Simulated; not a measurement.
Ba2IrO4: the effect of target pressure

The system is Ba2IrO4.

```
Ir Ba O
1.0
    -2.01654    2.01654    6.71838
     2.01654   -2.01654    6.71838
     2.01654    2.01654   -6.71838
Ir Ba O
1 2 4
Direct
  0.00000 0.00000 0.00000
  0.64509 0.64509 0.00000
  0.35491 0.35491 0.00000
  0.00000 0.50000 0.50000
  0.84579 0.84579 0.00000
  0.15421 0.15421 0.00000
  0.50000 0.00000 0.50000
```

The cell is a database's computed one.

Alike in all runs:

```yaml
Program: an electronic-structure code
Task: relaxation of cell and atoms
Functional: PBEsol
Potentials_or_basis: built-in PAW
Cutoff: "420 eV (not typed: the program's choice for these potentials)"
k_mesh: 9 × 9 × 9
Occupations: fermi-dirac, width 0.05 eV
Spin: no spin polarisation
```

Each run relaxes the cell or the atoms first.

| target pressure | relaxed volume (Å³/atom) |
| --- | --- |
| 0 GPa | 14.95 |
| 2 GPa | 14.73 |
| 5 GPa | 14.44 |
| 10 GPa | 14.02 |
| 20 GPa | ? |
| 30 GPa | 12.82 |

Question: What does the run with target pressure 20 GPa give?

Answer: Relaxed volume 13.35 Å³/atom.

Worked out: In Murnaghan's law V^(-B') rises as a straight line in P. The other rows fit best with B' = 4.7, V0 = 14.95 Å³/atom and B0 = 133 GPa, which gives 13.34 Å³/atom at 20 GPa, against the run's 13.35.

Caveats: the plane-wave basis is chosen anew once the cell has moved, so the energies of steps on either side of that aren't comparable; an odd number of electrons without spin polarisation forces a metal; a magnetic or distorted state may lie lower; the PAW data sets come from PBE, with cores solved anew for the run's functional, which leaves a small shift of forces and pressure; the volume moved by over 15 % (some runs).

Time and hardware: 6 timed runs behind this (PBEsol cell relaxation; inputs of 7 atoms) took 81 s to 1.9 min of wall time each (median 97 s), on 4 threads of Arm Neoverse N1. Launch command: `dft run input.yaml --threads 4 --pin off --max-ram 11264MiB --backend cpu --events-out ev --progress --plain --runs-dir out`. The hosts were shared with other jobs. The program was a development build.
